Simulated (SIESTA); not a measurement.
Runs of SIESTA 5.4.2 on BeSe. The structure is cubic, space group F-43m (No. 216). Conventional cell: a = 5.070 Å, b = 5.070 Å, c = 5.070 Å, α = 90.00°, β = 90.00°, γ = 90.00°. Around Se (site symmetry -43m) lie 4 Be at 2.20 Å. Around Be (site symmetry -43m) lie 4 Se at 2.20 Å. 

```tsv
level	potentials or basis	gap on the mesh (eV)	pressure (GPa)
RPBE	PseudoDojo 0.4 standard (PBE files), DZP (energy shift 0.003 Ry; two zetas on semicore shells)	2.91	7.2
WC	PseudoDojo 0.4 standard (PBEsol files), DZP (energy shift 0.003 Ry; two zetas on semicore shells)	2.73	3.9
revPBE	PseudoDojo 0.4 standard (PBE files), DZP (energy shift 0.003 Ry; two zetas on semicore shells)	(b)	6.6
PBEsol	PseudoDojo 0.4 standard (PBEsol files), DZP (energy shift 0.003 Ry; two zetas on semicore shells)	(a)	3.6
LDA	PseudoDojo 0.4 standard (LDA files), DZP (energy shift 0.003 Ry; two zetas on semicore shells)	2.74	1.5
```

Alike in all rows: task band structure; no spin polarisation; cell as given; k mesh 9 × 9 × 9; smearing fermi-dirac 0.05 eV; grid cutoff 800 Ry; energy shift 0.003 Ry.

Question: Estimate the missing entries.

Answer: (a) 2.72; (b) 2.89.

Caveats: short orbitals over semicore shells can move pressures by several GPa; the basis of atomic orbitals isn't converged, which shifts pressures, moduli and gaps; the potentials were made for another functional, which shifts forces and pressure (some runs).

A k mesh can miss the band edges, and the runs leave out spin-orbit coupling on Se.

Runs at the PBE level aren't shown here.

Wall-clock times with 2 atoms in the input: LDA band structure, 26 s; WC band structure, 27 s; PBEsol band structure, 27 s; revPBE band structure, 27 s; RPBE band structure, 28 s. They ran on one thread of Arm Neoverse V2. This isn't a like-for-like benchmark. The hosts were shared with other jobs.
